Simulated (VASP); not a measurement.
# Al2Ru (I4/mmm) in VASP: settings compared, part 2 of 2

VASP 6.6.1.

## 4. Equation of state, PBE, 13.43 Å³/atom (volume scaled by 0.98)

File INCAR:

```
SYSTEM = Al2Ru
  PREC = Accurate
  ENCUT = 520
  EDIFF = 1E-7
  ISMEAR = -1
  SIGMA = 0.05
  LREAL = .FALSE.
  LASPH = .TRUE.
  NELM = 80
  ALGO = Normal
  ISIF = 2
  LWAVE = .FALSE.
  LCHARG = .FALSE.
  GGA = PE
  NBANDS = 17
```

File KPOINTS:

```
regular mesh
0
G
  12 12 12
  0 0 0
```

File POSCAR:

```
Al2Ru
1.0
   -1.5499486761      1.5499486761      4.1934704705
    1.5499486761     -1.5499486761      4.1934704705
    1.5499486761      1.5499486761     -4.1934704705
Ru Al
1 2
Direct
    0.0000000000      0.0000000000      0.0000000000
    0.3407978100      0.3407978100      0.0000000000
    0.6592021900      0.6592021900      0.0000000000
```

Launch:

```bash
$ cat potpaw_PBE.64/Ru_pv/POTCAR potpaw_PBE.64/Al/POTCAR > POTCAR
$ mpirun -np 1 vasp_std > vasp.out
```

Wall time 4.6 min (1 thread of Intel Xeon Platinum 8375C at 2.90GHz (Ice Lake), shared host); peak memory 0.27 GiB.

The run converged. Its results:

```yaml
Free_energy: -18.6732 eV
Pressure: 7.9 GPa
Largest_force: 0.124 eV/Å
Band_gap_on_the_k_mesh: none (metal or under the smearing width)
```

## 5. Equation of state, PBE, 13.98 Å³/atom (volume scaled by 1.02)

File INCAR:

```
SYSTEM = Al2Ru
PREC = Accurate
ENCUT = 520
EDIFF = 1E-7
ISMEAR = -1
SIGMA = 0.05
LREAL = .FALSE.
LASPH = .TRUE.
NELM = 80
ALGO = Normal
ISIF = 2
LWAVE = .FALSE.
LCHARG = .FALSE.
GGA = PE
NBANDS = 17
```

KPOINTS is that of step 4.

File POSCAR:

```
Al2Ru
1.0
   -1.5707558392      1.5707558392      4.2497653822
    1.5707558392     -1.5707558392      4.2497653822
    1.5707558392      1.5707558392     -4.2497653822
Ru Al
1 2
Direct
    0.0000000000      0.0000000000      0.0000000000
    0.3407978100      0.3407978100      0.0000000000
    0.6592021900      0.6592021900      0.0000000000
```

Launch:

```bash
$ cat potpaw_PBE.64/Ru_pv/POTCAR potpaw_PBE.64/Al/POTCAR > POTCAR
$ mpirun -np 1 vasp_std > vasp.out
```

Run time: 3.7 min. Hardware: 1 thread of Intel Xeon Platinum 8375C at 2.90GHz (Ice Lake), shared host; peak memory 0.27 GiB.

It converged, with:

```yaml
Free_energy: -18.7147 eV
Pressure: 0.4 GPa
Largest_force: 0.008 eV/Å
Band_gap_on_the_k_mesh: none (metal or under the smearing width)
```

## 6. Equation of state, PBE, 14.25 Å³/atom (volume scaled by 1.04)

File INCAR:

```
ALGO = Normal ; EDIFF = 1E-7
ENCUT = 520 ; GGA = PE
ISIF = 2 ; ISMEAR = -1
LASPH = T ; LCHARG = F
LREAL = F ; LWAVE = F
NBANDS = 17 ; NELM = 60
PREC = Accurate ; SIGMA = 0.05
```

File KPOINTS:

```
k-points
0
Gamma
  12 12 12
```

File POSCAR:

```
Al2Ru
1.0
   -1.5809558382      1.5809558382      4.2773620346
    1.5809558382     -1.5809558382      4.2773620346
    1.5809558382      1.5809558382     -4.2773620346
Ru Al
1 2
Direct
    0.0000000000      0.0000000000      0.0000000000
    0.3407978100      0.3407978100      0.0000000000
    0.6592021900      0.6592021900      0.0000000000
```

Potentials or basis: VASP PAW PBE potentials, release 64 (Ru_pv, Al).

Launch:

```bash
$ cat potpaw_PBE.64/Ru_pv/POTCAR potpaw_PBE.64/Al/POTCAR > POTCAR
$ mpirun -np 1 vasp_std > vasp.out
```

It took 3.9 min on 1 thread of Intel Xeon Platinum 8375C at 2.90GHz (Ice Lake), shared host; peak memory 0.28 GiB.

The run converged. Its results:

```yaml
Free_energy: -18.7083 eV
Pressure: -2.9 GPa
Largest_force: 0.067 eV/Å
Band_gap_on_the_k_mesh: none (metal or under the smearing width)
```

## 7. Equation of state, PBE, 14.53 Å³/atom (volume scaled by 1.06)

File INCAR:

```
SYSTEM = Al2Ru
ALGO = Normal
EDIFF = 1E-7
ENCUT = 520
GGA = PE
ISIF = 2
ISMEAR = -1
LASPH = .True.
LCHARG = .False.
LREAL = .False.
LWAVE = .False.
NBANDS = 17
NELM = 100
PREC = Accurate
SIGMA = 0.05
```

File KPOINTS:

```
k-points
0
Gamma
  12 12 12
  0 0 0
```

File POSCAR:

```
Al2Ru
1.0
   -1.5910258921      1.5910258921      4.3046071133
    1.5910258921     -1.5910258921      4.3046071133
    1.5910258921      1.5910258921     -4.3046071133
Ru Al
1 2
Direct
    0.0000000000      0.0000000000      0.0000000000
    0.3407978100      0.3407978100      0.0000000000
    0.6592021900      0.6592021900      0.0000000000
```

Launch:

```bash
$ cat potpaw_PBE.64/Ru_pv/POTCAR potpaw_PBE.64/Al/POTCAR > POTCAR
$ mpirun -np 1 vasp_std > vasp.out
```

Wall time 4.3 min (1 thread of Intel Xeon Platinum 8375C at 2.90GHz (Ice Lake), shared host); peak memory 0.28 GiB.

Results (log left out):

| Item | Value |
| --- | --- |
| Free energy | -18.6862 eV |
| Pressure | -5.8 GPa |
| Largest force | 0.121 eV/Å |
| Band gap on the k mesh | none (metal or under the smearing width) |

## 8. Equation of state, PBE

No new run: the results of the series are fitted here.

Results:

```
Equilibrium volume                        : 14.01 Å³/atom
Bulk modulus at fixed shape and positions : 172 GPa
Pressure derivative of the bulk modulus   : 4.4
```

Energy against volume, from the lowest point:
| volume (Å³/atom) | energy (meV/atom) |
| --- | --- |
| 12.884 | 56.51 |
| 13.158 | 31.18 |
| 13.432 | 13.84 |
| 13.706 | 3.69 |
| 13.980 | 0.00 |
| 14.255 | 2.13 |
| 14.529 | 9.49 |

Caveat: the cell was scaled at fixed shape and fractional positions, which overstates the stiffness of a crystal with free parameters, most of all of layers and chains.

## 9. Equation of state, PBEsol, 12.88 Å³/atom (volume scaled by 0.94)

File INCAR:

```
  PREC = Accurate
  ENCUT = 520
  EDIFF = 1E-7
  ISMEAR = -1
  SIGMA = 0.05
  LREAL = False
  LASPH = True
  NELM = 80
  ALGO = Normal
  ISIF = 2
  LWAVE = False
  LCHARG = False
  GGA = PS
  NBANDS = 17
```

File KPOINTS:

```
regular mesh
0
Gamma
  12 12 12
```

File POSCAR:

```
Al2Ru
1.0
   -1.5285673427      1.5285673427      4.1356221097
    1.5285673427     -1.5285673427      4.1356221097
    1.5285673427      1.5285673427     -4.1356221097
Ru Al
1 2
Direct
    0.0000000000      0.0000000000      0.0000000000
    0.3407978100      0.3407978100      0.0000000000
    0.6592021900      0.6592021900      0.0000000000
```

Potentials or basis: VASP PAW PBE potentials, release 64 (Ru_pv, Al).

Launch:

```bash
$ cat potpaw_PBE.64/Ru_pv/POTCAR potpaw_PBE.64/Al/POTCAR > POTCAR
$ mpirun -np 1 vasp_std > vasp.out
```

Wall time 68 s (1 thread of Intel Xeon 6975P-C (Granite Rapids), shared host); peak memory 0.27 GiB.

Results (log left out):

| Property | Result |
| --- | --- |
| Free energy | -20.2407 eV |
| Pressure | 12.5 GPa |
| Largest force | 0.173 eV/Å |
| Band gap on the k mesh | none (metal or under the smearing width) |

Caveat: the PAW data sets were made with another functional, which shifts forces and pressure a little.

## 10. Equation of state, PBEsol, 13.16 Å³/atom (volume scaled by 0.96)

INCAR is that of step 9.

KPOINTS is that of step 9.

File POSCAR:

```
Al2Ru
1.0
   -1.5393322561      1.5393322561      4.1647471686
    1.5393322561     -1.5393322561      4.1647471686
    1.5393322561      1.5393322561     -4.1647471686
Ru Al
1 2
Direct
    0.0000000000      0.0000000000      0.0000000000
    0.3407978100      0.3407978100      0.0000000000
    0.6592021900      0.6592021900      0.0000000000
```

Launch:

```bash
$ cat potpaw_PBE.64/Ru_pv/POTCAR potpaw_PBE.64/Al/POTCAR > POTCAR
$ mpirun -np 1 vasp_std > vasp.out
```

It took 74 s on 1 thread of Intel Xeon 6975P-C (Granite Rapids), shared host; peak memory 0.27 GiB.

The run converged. Its results:

```
Free energy            : -20.2927 eV
Pressure               : 7.8 GPa
Largest force          : 0.093 eV/Å
Band gap on the k mesh : none (metal or under the smearing width)
```

Caveat: the PAW data sets were made with another functional, which shifts forces and pressure a little.

## 11. Equation of state, PBEsol, 13.43 Å³/atom (volume scaled by 0.98)

INCAR is that of step 10.

KPOINTS is that of step 10.

File POSCAR:

```
Al2Ru
1.0
   -1.5499486761      1.5499486761      4.1934704705
    1.5499486761     -1.5499486761      4.1934704705
    1.5499486761      1.5499486761     -4.1934704705
Ru Al
1 2
Direct
    0.0000000000      0.0000000000      0.0000000000
    0.3407978100      0.3407978100      0.0000000000
    0.6592021900      0.6592021900      0.0000000000
```

Launch:

```bash
$ cat potpaw_PBE.64/Ru_pv/POTCAR potpaw_PBE.64/Al/POTCAR > POTCAR
$ mpirun -np 1 vasp_std > vasp.out
```

Wall time 64 s (1 thread of Intel Xeon 6975P-C (Granite Rapids), shared host); peak memory 0.27 GiB.

It converged, with:

* Free energy: -20.3216 eV
* Pressure: 3.5 GPa
* Largest force: 0.021 eV/Å
* Band gap on the k mesh: none (metal or under the smearing width)

Caveat: the PAW data sets were made with another functional, which shifts forces and pressure a little.

## 12. Equation of state, PBEsol, 13.98 Å³/atom (volume scaled by 1.02)

INCAR is that of step 11.

KPOINTS is that of step 11.

File POSCAR:

```
Al2Ru
1.0
   -1.5707558392      1.5707558392      4.2497653822
    1.5707558392     -1.5707558392      4.2497653822
    1.5707558392      1.5707558392     -4.2497653822
Ru Al
1 2
Direct
    0.0000000000      0.0000000000      0.0000000000
    0.3407978100      0.3407978100      0.0000000000
    0.6592021900      0.6592021900      0.0000000000
```

Potentials or basis: VASP PAW PBE potentials, release 64 (Ru_pv, Al).

Launch:

```bash
$ cat potpaw_PBE.64/Ru_pv/POTCAR potpaw_PBE.64/Al/POTCAR > POTCAR
$ mpirun -np 1 vasp_std > vasp.out
```

Wall time 70 s (1 thread of Intel Xeon 6975P-C (Granite Rapids), shared host); peak memory 0.28 GiB.

Results (log left out):

| Property | Result |
| --- | --- |
| Free energy | -20.3190 eV |
| Pressure | -3.8 GPa |
| Largest force | 0.109 eV/Å |
| Band gap on the k mesh | none (metal or under the smearing width) |

Caveat: the PAW data sets were made with another functional, which shifts forces and pressure a little.

## 13. Equation of state, PBEsol, 14.25 Å³/atom (volume scaled by 1.04)

INCAR is that of step 12.

KPOINTS is that of step 12.

File POSCAR:

```
Al2Ru
1.0
   -1.5809558382      1.5809558382      4.2773620346
    1.5809558382     -1.5809558382      4.2773620346
    1.5809558382      1.5809558382     -4.2773620346
Ru Al
1 2
Direct
    0.0000000000      0.0000000000      0.0000000000
    0.3407978100      0.3407978100      0.0000000000
    0.6592021900      0.6592021900      0.0000000000
```

Launch:

```bash
$ cat potpaw_PBE.64/Ru_pv/POTCAR potpaw_PBE.64/Al/POTCAR > POTCAR
$ mpirun -np 1 vasp_std > vasp.out
```

Wall time 62 s (1 thread of Intel Xeon 6975P-C (Granite Rapids), shared host); peak memory 0.27 GiB.

It converged, with:

```
Free energy            : -20.2916 eV
Pressure               : -6.9 GPa
Largest force          : 0.167 eV/Å
Band gap on the k mesh : none (metal or under the smearing width)
```

Caveat: the PAW data sets were made with another functional, which shifts forces and pressure a little.

## 14. Equation of state, PBEsol, 14.53 Å³/atom (volume scaled by 1.06)

INCAR is that of step 13.

KPOINTS is that of step 13.

File POSCAR:

```
Al2Ru
1.0
   -1.5910258921      1.5910258921      4.3046071133
    1.5910258921     -1.5910258921      4.3046071133
    1.5910258921      1.5910258921     -4.3046071133
Ru Al
1 2
Direct
    0.0000000000      0.0000000000      0.0000000000
    0.3407978100      0.3407978100      0.0000000000
    0.6592021900      0.6592021900      0.0000000000
```

Launch:

```bash
$ cat potpaw_PBE.64/Ru_pv/POTCAR potpaw_PBE.64/Al/POTCAR > POTCAR
$ mpirun -np 1 vasp_std > vasp.out
```

Run time: 61 s. Hardware: 1 thread of Intel Xeon 6975P-C (Granite Rapids), shared host; peak memory 0.28 GiB.

The run converged. Its results:

```
Free energy            : -20.2492 eV
Pressure               : -9.7 GPa
Largest force          : 0.220 eV/Å
Band gap on the k mesh : none (metal or under the smearing width)
```

Caveat: the PAW data sets were made with another functional, which shifts forces and pressure a little.

## 15. Equation of state, PBEsol

Potentials or basis: VASP PAW PBE potentials, release 64 (Ru_pv, Al).

No new run: the results of the series are fitted here.

What came out:

```
Equilibrium volume                        : 13.68 Å³/atom
Bulk modulus at fixed shape and positions : 183 GPa
Pressure derivative of the bulk modulus   : 4.4
```

Energy against volume, from the lowest point:
```tsv
volume (Å³/atom)	energy (meV/atom)
12.884	29.64
13.158	12.31
13.432	2.69
13.706	0.00
13.980	3.54
14.255	12.67
14.529	26.82
```

Caveat: the cell was scaled at fixed shape and fractional positions, which overstates the stiffness of a crystal with free parameters, most of all of layers and chains; the PAW data sets were made with another functional, which shifts forces and pressure a little.
